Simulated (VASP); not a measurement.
Here is a VASP 6.6.1 calculation.

The input INCAR:

```
SYSTEM = InP
PREC     = Accurate       ! precision mode
ENCUT    = 520            ! plane-wave cutoff, eV
EDIFF    = 1E-6           ! SCF threshold, eV
ISMEAR   = 0              ! smearing method
SIGMA    = 0.02           ! smearing width, eV
LREAL    = .False.        ! projectors in reciprocal space
LASPH    = .True.         ! aspherical terms in the spheres
NELM     = 100            ! most SCF steps
ALGO     = Normal         ! electronic algorithm
ISIF     = 2              ! what is computed and relaxed
LWAVE    = .False.        ! write WAVECAR
LCHARG   = .False.        ! write CHGCAR
MAGMOM   = 0 0 0 0 0 0 0 0 0 0 0 0 ! initial moments
LORBIT   = 11             ! projections on sites
LSORBIT  = .True.         ! spin-orbit coupling
GGA_COMPAT= .False.      
GGA      = PS             ! functional
```

Contents of KPOINTS:

```
Automatic mesh
0
Gamma
  12 12 6
  0 0 0
```

POSCAR

```
InP
1.0
    4.1493500000      0.0000000000      0.0000000000
   -2.0746700000      3.5934400000      0.0000000000
    0.0000000000      0.0000000000      6.8104200000
In P
2 2
Direct
    0.6666700000      0.3333300000      0.5001700000
    0.3333300000      0.6666700000      0.0001700000
    0.6666700000      0.3333300000      0.8748300000
    0.3333300000      0.6666700000      0.3748300000
```

Potentials or basis: VASP PAW PBE potentials, release 64 (In_d, P).

The run is started by

```console
$ cat potpaw_PBE.64/In_d/POTCAR potpaw_PBE.64/P/POTCAR > POTCAR
$ mpirun -np 1 vasp_ncl > vasp.out
```

Estimate the net moment.

0.00 μB per cell.

Estimate the pressure.

-0.1 GPa.

Forces in eV/Å, atoms in the order of the input:
```
In   0.000  0.000  0.003
In   0.000  0.000  0.003
P    0.000  0.000 -0.003
P    0.000  0.000 -0.003
```

Caveat: the PAW data sets were made with another functional, which shifts forces and pressure a little.

Run time: the PBEsol single point with spin-orbit coupling behind this (4 atoms in its input) needed 38 min of wall time on one MPI rank of Intel Xeon Platinum 8488C (Sapphire Rapids). The host was shared, so the time is rough.
